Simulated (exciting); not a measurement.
# AlP (F-43m) in exciting: single point with PBE

Aim: the single point of AlP with PBE.

All numbers are computed with exciting sodium; they aren't measurements. Logs are shortened: lines on timing, memory, paths and dates and some standing lists are left out, and cuts for length are marked.

## 1. Starting point

Symmetry: F-43m, No. 216, cubic system. The conventional cell has a = 5.451 Å, b = 5.451 Å, c = 5.451 Å, α = 90.00°, β = 90.00°, γ = 90.00°. Around P (site symmetry -43m) lie 4 Al at 2.36 Å. Around Al (site symmetry -43m) lie 4 P at 2.36 Å.

## 2. Single point, PBE

input.xml

```xml
<input>
  <title>AlP</title>
  <structure speciespath="./" tshift="false">
    <crystal scale="1">
      <basevect>0.000000000000 5.150448552668 5.150448552668</basevect>
      <basevect>5.150448552668 0.000000000000 5.150448552668</basevect>
      <basevect>5.150448552668 5.150448552668 0.000000000000</basevect>
    </crystal>
    <species speciesfile="P.xml" rmt="2">
      <atom coord="0.750000000000 0.750000000000 0.750000000000"/>
    </species>
    <species speciesfile="Al.xml" rmt="2">
      <atom coord="0.000000000000 0.000000000000 0.000000000000"/>
    </species>
  </structure>
  <groundstate do="fromscratch" ngridk="5 5 5" rgkmax="6.5" gmaxvr="14" lmaxapw="10" lmaxmat="10" lmaxvr="8" xctype="GGA_PBE" stype="Gaussian" swidth="0.00036749" nempty="10" ValenceRelativity="iora*" epsengy="1e-05" epspot="1e-05" maxscl="60" tforce="true" outputlevel="low"/>
</input>
```

Potentials or basis: all-electron LAPW+lo, shipped species files, valence relativity iora*.

Command:

```bash
$ OMP_NUM_THREADS=4 exciting_smp
```

INFO.OUT:

```text
================================================================================
EXCITING SODIUM started
[... 10 lines left out ...]

 Lattice vectors (cartesian) :
      0.0000000000      5.1504485527      5.1504485527
      5.1504485527      0.0000000000      5.1504485527
      5.1504485527      5.1504485527      0.0000000000

 Reciprocal lattice vectors (cartesian) :
     -0.6099648645      0.6099648645      0.6099648645
      0.6099648645     -0.6099648645      0.6099648645
      0.6099648645      0.6099648645     -0.6099648645

 Unit cell volume                           :     273.2531366461
 Brillouin zone volume                      :       0.9077671220

 Species :    1 (P)
     parameters loaded from                 :    P.xml
     name                                   :    phosphorus

     atomic positions (lattice) :
       1 :   0.75000000  0.75000000  0.75000000

 Species :    2 (Al)
     parameters loaded from                 :    Al.xml
     name                                   :    aluminium

     atomic positions (lattice) :
       1 :   0.00000000  0.00000000  0.00000000

 Total number of atoms per unit cell        :       2

 Spin treatment                             :    spin-unpolarised

 Number of Bravais lattice symmetries       :      48
 Number of crystal symmetries               :      24

 k-point grid                               :       5    5    5
 Total number of k-points                   :      14
 k-point set is reduced with crystal symmetries

 R^MT_min * |G+k|_max (rgkmax)              :       6.50000000

 G-vector grid sizes                        :      36    36    36
 Total number of G-vectors                  :   12627

 Total nuclear charge                       :     -28.00000000
 Total electronic charge                    :      28.00000000

 Number of empty states                     :      10
 Total number of valence states             :      18

 Exchange-correlation type                  :      20
     Perdew-Burke-Ernzerhof, Phys. Rev. Lett. 77, 3865 (1996)
     Generalised gradient approximation (GGA)

 Smearing scheme                            :    Gaussian
 Smearing width                             :       0.00036749

++++++++++++++++++++++++++++++++++++++++++++++++++++++++++++++++++++++++++++++++
+ Ending initialization                                                        +
++++++++++++++++++++++++++++++++++++++++++++++++++++++++++++++++++++++++++++++++

********************************************************************************
* Groundstate module started                                                   *
********************************************************************************
 Output level for this task is set to low

++++++++++++++++++++++++++++++++++++++++++++++++++++++++++++++++++++++++++++++++
[... 5 lines left out ...]
+ SCF iteration number :    1                                                  +
++++++++++++++++++++++++++++++++++++++++++++++++++++++++++++++++++++++++++++++++
 Total energy                               :      -586.76487689
 _______________________________________________________________
 Fermi energy                               :         0.17346795
 DOS at Fermi energy (states/Ha/cell)       :         0.00000000
 Electron charge: Core leakage              :         0.00235770

 Estimated fundamental gap                  :         0.09193044
        valence-band maximum at    1      0.0000  0.0000  0.0000
     conduction-band minimum at   10      0.4000  0.4000  0.0000

++++++++++++++++++++++++++++++++++++++++++++++++++++++++++++++++++++++++++++++++
+ SCF iteration number :    2                                                  +
++++++++++++++++++++++++++++++++++++++++++++++++++++++++++++++++++++++++++++++++
 Total energy                               :      -585.87402178
 _______________________________________________________________
 Fermi energy                               :         0.18093824
 DOS at Fermi energy (states/Ha/cell)       :         0.00000000
 Electron charge: Core leakage              :         0.00236901

 Estimated fundamental gap                  :         0.07997914
        valence-band maximum at    1      0.0000  0.0000  0.0000
     conduction-band minimum at   10      0.4000  0.4000  0.0000

 RMS change in effective potential (target) :  0.890755E-01  ( 0.100000E-04)
 Absolute change in total energy   (target) :  0.890855      ( 0.100000E-04)
 Charge distance                   (target) :  0.843999E-02  ( 0.100000E-04)
 Abs. change in max-nonIBS-force   (target) :   0.00000      ( 0.500000E-04)

++++++++++++++++++++++++++++++++++++++++++++++++++++++++++++++++++++++++++++++++
+ SCF iteration number :    3                                                  +
++++++++++++++++++++++++++++++++++++++++++++++++++++++++++++++++++++++++++++++++
 Total energy                               :      -585.38395836
 _______________________________________________________________
 Fermi energy                               :         0.18536047
 DOS at Fermi energy (states/Ha/cell)       :         0.00000000
 Electron charge: Core leakage              :         0.00237334

 Estimated fundamental gap                  :         0.07329839
        valence-band maximum at    1      0.0000  0.0000  0.0000
     conduction-band minimum at   10      0.4000  0.4000  0.0000

 RMS change in effective potential (target) :  0.640141E-01  ( 0.100000E-04)
 Absolute change in total energy   (target) :  0.490063      ( 0.100000E-04)
 Charge distance                   (target) :  0.465981E-02  ( 0.100000E-04)
 Abs. change in max-nonIBS-force   (target) :   0.00000      ( 0.500000E-04)
[... 145 lines left out ...]
++++++++++++++++++++++++++++++++++++++++++++++++++++++++++++++++++++++++++++++++
+ SCF iteration number :   12                                                  +
++++++++++++++++++++++++++++++++++++++++++++++++++++++++++++++++++++++++++++++++
 Total energy                               :      -584.96430539
 _______________________________________________________________
 Fermi energy                               :         0.19074455
 DOS at Fermi energy (states/Ha/cell)       :         0.00000000
 Electron charge: Core leakage              :         0.00236206

 Estimated fundamental gap                  :         0.06686877
        valence-band maximum at    1      0.0000  0.0000  0.0000
     conduction-band minimum at   10      0.4000  0.4000  0.0000

 RMS change in effective potential (target) :  0.273453E-08  ( 0.100000E-04)
 Absolute change in total energy   (target) :  0.121733E-05  ( 0.100000E-04)
 Charge distance                   (target) :  0.127607E-07  ( 0.100000E-04)
 Abs. change in max-nonIBS-force   (target) :   0.00000      ( 0.500000E-04)

++++++++++++++++++++++++++++++++++++++++++++++++++++++++++++++++++++++++++++++++
+ SCF iteration number :   13                                                  +
++++++++++++++++++++++++++++++++++++++++++++++++++++++++++++++++++++++++++++++++
 Total energy                               :      -584.96430544
 _______________________________________________________________
 Fermi energy                               :         0.19074455
 DOS at Fermi energy (states/Ha/cell)       :         0.00000000
 Electron charge: Core leakage              :         0.00236206

 Estimated fundamental gap                  :         0.06686877
        valence-band maximum at    1      0.0000  0.0000  0.0000
     conduction-band minimum at   10      0.4000  0.4000  0.0000

 RMS change in effective potential (target) :  0.402339E-09  ( 0.100000E-04)
 Absolute change in total energy   (target) :  0.451067E-07  ( 0.100000E-04)
 Charge distance                   (target) :  0.893164E-09  ( 0.100000E-04)
 Abs. change in max-nonIBS-force   (target) :   0.00000      ( 0.500000E-04)

++++++++++++++++++++++++++++++++++++++++++++++++++++++++++++++++++++++++++++++++
| Convergency criteria checked for the last 2 iterations                       +
| Convergence targets achieved. Performing final SCF iteration                 +
++++++++++++++++++++++++++++++++++++++++++++++++++++++++++++++++++++++++++++++++
 Total energy                               :      -584.96430543
 _______________________________________________________________
 Fermi energy                               :         0.19074455
 DOS at Fermi energy (states/Ha/cell)       :         0.00000000
 Electron charge: Core leakage              :         0.00236206

 Estimated fundamental gap                  :         0.06686877
        valence-band maximum at    1      0.0000  0.0000  0.0000
     conduction-band minimum at   10      0.4000  0.4000  0.0000

++++++++++++++++++++++++++++++++++++++++++++++++++++++++++++++++++++++++++++++++
+ Self-consistent loop stopped                                                 +
++++++++++++++++++++++++++++++++++++++++++++++++++++++++++++++++++++++++++++++++
 STATE.OUT is written

--------------------------------------------------------------------------------
- Writing atomic positions and forces                                          -
--------------------------------------------------------------------------------

 Atomic positions (lattice) :
 atom     1   P  :     0.75000000    0.75000000    0.75000000
 atom     2  Al  :     0.00000000    0.00000000    0.00000000

 Total atomic forces including IBS (cartesian) :
 atom     1   P  :    -0.00000000    0.00000000   -0.00000000
 atom     2  Al  :     0.00000000   -0.00000000    0.00000000

 Atomic force components including IBS (cartesian) :
 atom     1   P  :    -0.00000000    0.00000000   -0.00000000   HF force
                 :     0.00000000   -0.00000000   -0.00000000   core correction
                 :    -0.00000000    0.00000000    0.00000000   IBS correction
 atom     2  Al  :     0.00000000   -0.00000000    0.00000000   HF force
                 :    -0.00000000    0.00000000    0.00000000   core correction
                 :     0.00000000   -0.00000000   -0.00000000   IBS correction

********************************************************************************
* Groundstate module stopped                                                   *
********************************************************************************

================================================================================
| EXCITING SODIUM stopped                                                      =
================================================================================
```

Wall time 17 s (4 threads of Arm Neoverse V2, shared host); peak memory 0.13 GiB.

Results:

```
Free energy            : -15917.6897 eV
Band gap on the k mesh : 1.82 eV, indirect (least direct gap 3.34 eV)
```

Levels at points of the mesh, in eV from the valence-band top:
```csv
k point,band 5,band 6,band 7,band 8,band 9,band 10
"(0.00, 0.00, 0.00)",0.00,0.00,0.00,3.34,4.57,4.57
```

Caveat: an odd mesh through Γ misses points on the zone boundary, where band edges often lie.

## 3. Against experiment

Step 2. The gap isn't set beside the deposited one, since this odd mesh misses points on the zone boundary.
